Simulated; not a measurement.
What moves the pressure of CsI?

```
CELL_PARAMETERS angstrom
4.56670 0.00000 0.00000
0.00000 4.56670 0.00000
0.00000 0.00000 4.56670
ATOMIC_POSITIONS crystal
Cs 0.00000 0.00000 0.00000
I 0.50000 0.50000 0.50000
```

Atoms are numbered in the order listed.

Conventional cell: a = 4.567 Å, b = 4.567 Å, c = 4.567 Å, α = 90.00°, β = 90.00°, γ = 90.00°. Around Cs (atom 1) lie 8 I at 3.95 Å. Around I (atom 2) lie 8 Cs at 3.95 Å.

The cell is COD entry 9008790, as deposited and not checked against the literature; nothing was relaxed.

Theory: DFT, PBE, all-electron LAPW, scalar-relativistic.

The runs use a Γ-centred 7×7×7 k mesh, Fermi–Dirac smearing of 0.01 eV, basis error target 0.25 meV/atom, no spin polarisation.

Spin–orbit coupling is off unless a change turns it on.

In this reference run the pressure is 0.8 GPa (positive in compression). Each change below is made alone, on the same k mesh, with fractional coordinates held unless an atom is moved; x, y and z are the Cartesian axes.

(1) One change shifts the pressure by 0.0 GPa. Which?
A. spin-orbit coupling on
B. functional r2scan
C. functional pbesol
D. functional lda
E. volume scaled by 0.97

Answers

(1) A. The others give: volume scaled by 0.97, +0.4 GPa; functional pbesol, -1.2 GPa; functional r2scan, -0.4 GPa; functional lda, -2.2 GPa.

Cost: 6 timed runs behind this (inputs of 2 atoms) needed 4 to 36 s of wall time each (median 6.2 s), on one thread of Intel Xeon 6975P-C (Granite Rapids). Launch command: `dft run input.yaml --threads 1 --pin off --max-ram 2048MiB --backend cpu --events-out ev --progress --plain --runs-dir out`. The hosts were shared, so the times are rough. The program was a development build.
